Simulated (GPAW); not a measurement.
ZrB2:

```
Zr B
1.0
     3.17000    0.00000    0.00000
    -1.58500    2.74530    0.00000
     0.00000    0.00000    3.53300
Zr B
1 2
Direct
  0.00000 0.00000 0.00000
  0.66667 0.33333 0.50000
  0.33333 0.66667 0.50000
```

| Item | Value |
| --- | --- |
| Program | GPAW 26.7.0 |
| Task | relaxation of cell and atoms |
| Functional | PBEsol |
| Potentials or basis | PAW data sets generated in the run's folder for this functional |
| Cutoff | 800 eV |
| Basis | pw |
| k mesh | 7 × 7 × 6 |
| Occupations | fermi-dirac, width 0.05 eV |
| Spin | no spin polarisation |

At the start: pressure -4.8 GPa; volume 10.25 Å³/atom.

Problem. How do energy, volume and symmetry change on relaxing?

Solution. Over 5 steps the energy falls by 3.0 meV/atom and the volume is 10.05 Å³/atom (-2.0 %); space group P6/mmm (No. 191, to 0.05 Å).

The path:
```
step  energy change (eV)  largest force (eV/Å)  pressure (GPa)  volume (Å³)
   1              0.0000                0.0000           -4.83        30.75
   2             -0.0036                0.0000           -3.80        30.61
   3             -0.0089                0.0000            0.13        30.12
   4             -0.0089                0.0000            0.06        30.13
   5             -0.0091                0.0000           -0.12        30.14
```

Final structure:
```
CELL_PARAMETERS angstrom
3.15352 0.00000 0.00000
-1.57676 2.73103 0.00000
0.00000 0.00000 3.50011
ATOMIC_POSITIONS crystal
Zr 0.00000 0.00000 0.00000
B 0.66667 0.33333 0.50000
B 0.33333 0.66667 0.50000
```

Caveat: the real-space grid changes only in steps as the cell moves.

Run time: the PBEsol cell relaxation behind this (3 atoms in its input) needed 82 s on one thread of Arm Neoverse V1. The host was shared with other jobs.
